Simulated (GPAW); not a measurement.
Wanted: an ASE script for a GPAW 26.7.0 run.

```
Task                : relaxation of cell and atoms
Functional          : BLYP
Potentials or basis : PAW data sets generated in the run's folder for this functional
Cutoff              : 600 eV
Basis               : pw
k mesh              : 8 × 8 × 5
Occupations         : fermi-dirac, width 0.05 eV
Spin                : no spin polarisation
Eigensolver         : davidson
Maxiter             : 150
Optimizer           : BFGS
Fmax                : 0.02 eV/Å
Max steps           : 100
Convergence         : density=1e-05 forces=0.0001
```

The structure of ZrSe2 lies in POSCAR:

```
ZrSe2
1.0
    3.7980000000      0.0000000000      0.0000000000
   -1.8990000000      3.2891644836      0.0000000000
    0.0000000000      0.0000000000      6.1920000000
Zr Se
1 2
Direct
    0.0000000000      0.0000000000      0.0000000000
    0.6666666667      0.3333333333      0.7500000000
    0.3333333333      0.6666666667      0.2500000000
```

These files were run (other wordings do the same):

run.py

```python
from ase.filters import FrechetCellFilter
from ase.io import read, write
from ase.optimize import BFGS
from gpaw import GPAW, PW, setup_paths

setup_paths.insert(0, '.')

atoms = read('POSCAR')

calc = GPAW(mode=PW(600),
            xc='BLYP',
            kpts={'size': (8, 8, 5), 'gamma': True},
            occupations={'name': 'fermi-dirac', 'width': 0.05},
            nbands=24,
            convergence={'density': 1e-05, 'forces': 0.0001},
            eigensolver='davidson',
            maxiter=150,
            txt='gpaw.txt')
atoms.calc = calc
opt = BFGS(FrechetCellFilter(atoms), trajectory='relax.traj', logfile='-')
done = opt.run(fmax=0.02, steps=100)
calc.write('gs.gpw')
write('result.traj', atoms)
print('Converged:', done)
print('Cell:', atoms.cell.cellpar().round(4))
print('Volume:', round(atoms.get_volume(), 4))
print(atoms.get_scaled_positions().round(5))
```

Potentials or basis: PAW data sets generated in the run's folder for this functional, pw.

The run is started by

```console
$ gpaw-setup -f BLYP Se Zr
$ OMP_NUM_THREADS=1 python run.py
```

Results of the run:

* Relaxed volume: 40.03 Å³/atom
* Relaxed cell: a = 3.888 Å, b = 3.888 Å, c = 9.172 Å, α = 90.00°, β = 90.00°, γ = 120.00°
* Space group after relaxing (to 0.05 Å): P-3m1 (No. 164)
* Energy gained by relaxing: 58.8 meV/atom
* Ionic steps: 18
* Pressure after relaxing: 0.0 GPa
* Largest force after relaxing: 0.011 eV/Å
* Band gap on the k mesh: 0.74 eV, indirect (least direct gap 1.17 eV)

Caveat: the real-space grid changes only in steps as the cell moves; the volume moved by over 15 % at a fixed basis, so the end points are rough; an odd mesh through Γ misses points on the zone boundary, where band edges often lie; this functional lacks dispersion, which binds the layers, so the pressure and a relaxed spacing across them are unreliable, and here the layers came unbound; the volume moved by +55 % from the deposited cell, more than functionals usually miss.

Run time: 11 min on 1 thread of Intel(R) Xeon(R) Platinum 8488C (Sapphire Rapids) (shared host), peak memory 0.5 GiB.
